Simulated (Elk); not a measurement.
Wanted: the native input for an Elk 11.2.3 (patched build) run.

* Task: band structure
* Functional: LDA
* Potentials or basis: APW+lo
* rgkmax: 8
* k mesh: 8 × 8 × 8
* Occupations: fermi-dirac, width 0.05 eV
* Spin: no spin polarisation
* Band path: G-X-W-K-G-L-U-W-L-K
* Local orbitals added to the species files: ["S d", "Mg d"]
* tasks: [0, 21]
* Muffin-tin radii: Mg 2.17, S 2.17 bohr
* gmaxvr: 14
* lmaxapw: 9
* lmaxo: 8
* nrmtscf: 1.5
* nempty: 8
* epspot: 1e-06
* epsengy: 1e-05
* maxscl: 120
* tforce: yes

MgS:

```
CELL_PARAMETERS angstrom
0.00000 2.83312 2.83312
2.83312 0.00000 2.83312
2.83312 2.83312 0.00000
ATOMIC_POSITIONS crystal
S 0.25000 0.25000 0.25000
Mg 0.00000 0.00000 0.00000
```

The cell comes from a database or a generator and needn't be the stable form of this composition.

These files were run (other wordings do the same):

elk.in

```
tasks
  0
  21

xctype
  3

rgkmax
  8.0

gmaxvr
  14.0

lmaxapw
  9

lmaxo
  8

nrmtscf
  1.5

nempty
  8

epspot
  1e-06

epsengy
  1e-05

maxscl
  120

stype
  3

swidth
  0.001837466

tforce
  .true.

plot1d
  10 80
  0.0 0.0 0.0
  0.5 0.0 0.5
  0.5 0.25 0.75
  0.375 0.375 0.75
  0.0 0.0 0.0
  0.5 0.5 0.5
  0.625 0.25 0.625
  0.5 0.25 0.75
  0.5 0.5 0.5
  0.375 0.375 0.75

sppath
  './'

avec
  0.00000000000 5.35382096664 5.35382096664
  5.35382096664 0.00000000000 5.35382096664
  5.35382096664 5.35382096664 0.00000000000

atoms
  2
  'S.in'
  1
  0.2500000000 0.2500000000 0.2500000000   0.000 0.000 0.000
  'Mg.in'
  1
  0.0000000000 0.0000000000 0.0000000000   0.000 0.000 0.000

ngridk
  8 8 8
```

S.in

```
 'S'                                        : spsymb
 'sulphur'                                  : spname
  -16.0000                                  : spzn
   58450.91931                              : spmass
  0.500000E-06    2.1700    35.5775    400    : rminsp, rmt, rmaxsp, nrmt
   7                                        : nstsp
   1   0   1   2.00000  T                   : nsp, lsp, ksp, occsp, spcore
   2   0   1   2.00000  T
   2   1   1   2.00000  T
   2   1   2   4.00000  T
   3   0   1   2.00000  F
   3   1   1   2.00000  F
   3   1   2   2.00000  F
   1                                        : apword
    0.1500   0  F                           : apwe0, apwdm, apwve
   0                                        : nlx
  4    : nlorb
   0   2                                    : lorbl, lorbord
    0.1500   0  F                           : lorbe0, lorbdm, lorbve
    0.1500   1  F
   1   2                                    : lorbl, lorbord
    0.1500   0  F                           : lorbe0, lorbdm, lorbve
    0.1500   1  F
   0   2                                    : lorbl, lorbord
    0.1500   0  F                           : lorbe0, lorbdm, lorbve
   -0.6346   0  T
   2   2
    0.3000   0  F
    0.3000   1  F
```

Mg.in

```
 'Mg'                                       : spsymb
 'magnesium'                                : spname
  -12.0000                                  : spzn
   44305.30466                              : spmass
  0.577350E-06    2.1700    43.7580    400    : rminsp, rmt, rmaxsp, nrmt
   5                                        : nstsp
   1   0   1   2.00000  T                   : nsp, lsp, ksp, occsp, spcore
   2   0   1   2.00000  F
   2   1   1   2.00000  F
   2   1   2   4.00000  F
   3   0   1   2.00000  F
   1                                        : apword
    0.1500   0  F                           : apwe0, apwdm, apwve
   0                                        : nlx
  5    : nlorb
   0   2                                    : lorbl, lorbord
    0.1500   0  F                           : lorbe0, lorbdm, lorbve
    0.1500   1  F
   1   2                                    : lorbl, lorbord
    0.1500   0  F                           : lorbe0, lorbdm, lorbve
    0.1500   1  F
   0   2                                    : lorbl, lorbord
    0.1500   0  F                           : lorbe0, lorbdm, lorbve
   -2.9139   0  T
   1   2                                    : lorbl, lorbord
    0.1500   0  F                           : lorbe0, lorbdm, lorbve
   -1.7134   0  T
   2   2
    0.3000   0  F
    0.3000   1  F
```

Potentials or basis: APW+lo.

The run is started by

```bash
$ OMP_NUM_THREADS=2 elk
```

Results of the run:

The band gap on the k mesh is 3.17 eV, direct and the band gap along the path is 3.17 eV, direct.

It took 44 s on 2 threads of Intel(R) Xeon(R) Processor @ 2.50GHz (Skylake/Cascade Lake) (shared host), peak memory 0.1 GiB.
